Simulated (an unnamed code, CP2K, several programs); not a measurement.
Energy against volume for BaLiF3 (Pm-3m) from a database structure, at fixed shape and fractional coordinates, computed by several methods (PBE and r2SCAN, where shown, with plane waves in the unnamed code); the cell shown is that of r2SCAN. The symmetry is Pm-3m (No. 221, cubic); conventional cell a = 3.981 Å, 12.62 Å³ an atom. Ba is surrounded by 12 F at 2.82 Å; Li is surrounded by 6 F at 1.99 Å; F is surrounded by 2 Li at 1.99 Å and 4 Ba at 2.82 Å. (Simulation; spin polarisation is off.) Energies count from each curve's lowest point; fits are third-order Birch-Murnaghan.

```xyz
5
Lattice="3.9811 0.0000 0.0000 0.0000 3.9811 0.0000 0.0000 0.0000 3.9811" Properties=species:S:1:pos:R:3 pbc="T T T"
Ba    0.0000    0.0000    0.0000
Li    1.9905    1.9905    1.9905
F     0.0000    1.9905    1.9905
F     1.9905    1.9905    0.0000
F     1.9905    0.0000    1.9905
```

light PBE (260 eV, its own mesh), on the shape of the cell shown:
```csv
V (Å³/atom),E (meV/atom)
11.610,144.86
12.114,48.79
12.619,55.63
13.124,113.93
13.629,65.04
14.134,0.00
```
The points scatter about a smooth fit, as a low cutoff and a light mesh can make them, so no fit is quoted.

PBE/DZVP (CP2K), on the shape of the cell shown:
```tsv
V (Å³/atom)	E (meV/atom)
11.105	115.51
11.862	44.49
12.619	8.64
13.376	0.00
14.134	8.19
```
The points scatter about a smooth fit, so no fit is quoted.

PBE/SZV (CP2K), on the shape of the cell shown:
```
V (Å³/atom)  E (meV/atom)
     11.105        335.45
     11.862        188.72
     12.619         91.60
     13.376         33.05
     14.134          0.00
```
The lowest point is an end point, so the minimum isn't bracketed.

Q: PBE, on the shape of its own relaxed cell, gives
```
V (Å³/atom)  E (meV/atom)
     12.348         11.53
     12.742          2.76
     13.136          0.00
     13.530          2.28
     13.924          8.75
```
What equilibrium volume and bulk modulus follow?

A: V₀ = 13.14 Å³ an atom and B₀ = 68 GPa.

Q: r2SCAN, on the shape of its own relaxed cell, gives
```
V (Å³/atom)  E (meV/atom)
     11.862         12.94
     12.241          3.09
     12.619          0.00
     12.998          2.61
     13.376         10.02
```
What equilibrium volume and bulk modulus follow?

A: V₀ = 12.62 Å³ an atom and B₀ = 80 GPa.

Wall times with 5 atoms in the input, where recorded: PBE single point in the unnamed code (11 runs), 0.33 to 0.9 s each; r2SCAN single point in the unnamed code (5 runs), 1.8 to 2 s each. They ran on 2 threads of AMD EPYC 7R43 (Zen 3). The hosts were shared, and the unnamed code was a development build.
